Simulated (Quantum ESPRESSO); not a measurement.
Crystal: NaTiO2.

```
CELL_PARAMETERS angstrom
1.50659 0.86983 5.39905
-1.50659 0.86983 5.39905
0.00000 -1.73966 5.39905
ATOMIC_POSITIONS crystal
Ti 0.50000 0.50000 0.50000
Na 0.00000 0.00000 0.00000
O 0.23620 0.23620 0.23620
O 0.76380 0.76380 0.76380
```

The cell comes from a database or a generator and needn't be the stable form of this composition.

Base run:

| Quantity | Value |
| --- | --- |
| Program | Quantum ESPRESSO 7.5 |
| Functional | PBEsol |
| Potentials or basis | GBRV 1.5 PBEsol |
| Cutoff | 612 eV |
| Density cutoff | 4898 eV |
| k mesh | 8 × 8 × 8 |
| Occupations | fermi-dirac, width 0.05 eV |
| Spin | no spin polarisation |
| Hubbard terms | Ti d U = 3 eV |

Its results: band gap on the k mesh none (metal or under the smearing width); pressure -1.2 GPa; largest force 0.032 eV/Å.

Problem. The run is repeated on the same cell with these changes: hubbard terms from Ti d U = 3 eV to Ti d U = 4 eV. What comes out?

Solution. Band gap on the k mesh none (metal or under the smearing width); pressure -0.5 GPa; largest force 0.060 eV/Å.

Caveats: an odd number of electrons without spin polarisation forces a metal; a magnetic or distorted state may lie lower; U without spin polarisation on a metal has little footing.

Not every run made on this cell is shown here.

Time and hardware: two timed runs behind this (inputs of 4 atoms) took 2.7 min of wall time each, on 2 MPI ranks of Arm Neoverse V2. The hosts were shared with other jobs.
